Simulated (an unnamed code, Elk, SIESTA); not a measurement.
**YN: programs and potentials compared**

```
Y N
1.0
     0.00000    2.43850    2.43850
     2.43850    0.00000    2.43850
     2.43850    2.43850    0.00000
Y N
1 1
Direct
  0.00000 0.00000 0.00000
  0.50000 0.50000 0.50000
```

Alike in all runs: task equation of state; functional PBEsol; k mesh 9 × 9 × 9; occupations fermi-dirac, width 0.05 eV; no spin polarisation; no spin-orbit coupling.

```tsv
program and potentials	plane-wave cutoff (eV)	notes	equilibrium volume (Å³/atom)	bulk modulus (GPa)
Elk, all-electron APW+lo, large basis	-	-	14.32	170.8
SIESTA, files PseudoDojo sr-pbesol-0.4.1-standard, DZP (energy shift 0.003 Ry; two zetas on semicore shells)	-	atomic basis	14.46	167.9
unnamed code, all-electron LAPW, scalar-relativistic	-	-	14.32	170.9
```

The equilibrium volume spans 14.32 (Elk, all-electron APW+lo, large basis) to 14.46 Å³/atom (SIESTA, files PseudoDojo sr-pbesol-0.4.1-standard, DZP (energy shift 0.003 Ry; two zetas on semicore shells)), with all-electron results at 14.32. The bulk modulus spans 167.9 (SIESTA, files PseudoDojo sr-pbesol-0.4.1-standard, DZP (energy shift 0.003 Ry; two zetas on semicore shells)) to 170.9 GPa (unnamed code, all-electron LAPW, scalar-relativistic), with all-electron results at 170.8 to 170.9. Rows in atomic bases carry the error of their basis and grid, which can be large.

The functional is the same throughout but for its coding, so the spread measures potentials, basis and numerics; runs on potential files found faulty are left out.

The two all-electron calculations give the same equilibrium volume, 14.32 Å³/atom, and practically the same bulk modulus, so they form a consistent reference for YN in the rocksalt structure. SIESTA gives a slightly larger and softer crystal, at 14.46 Å³/atom and 167.9 GPa.

The considerable stiffness reflects strong electrostatic attraction between formally trivalent ions, reinforced by covalent mixing of N 2p with Y 4d states, and short-range repulsion that rises steeply on compression. Expansion weakens both the attraction and the repulsion, so a larger equilibrium volume normally goes with a lower bulk modulus. The softening here is, however, smaller than a uniform pressure offset would produce for a typical pressure derivative. This suggests that the SIESTA deviation also changes the curvature of the energy curve, as could happen if the finite orbital basis or the pseudopotential describes compressed and expanded cells unequally well. A converged plane-wave calculation with the same potential files would be needed to separate these two contributions.

Wall time of the runs with 2 atoms in the input: PBEsol equation of state in the unnamed code, 54 s on one thread of AMD EPYC 7R43 (Zen 3). Each time covers all that its run computed. The hosts were shared with other jobs. The unnamed code was a development build.
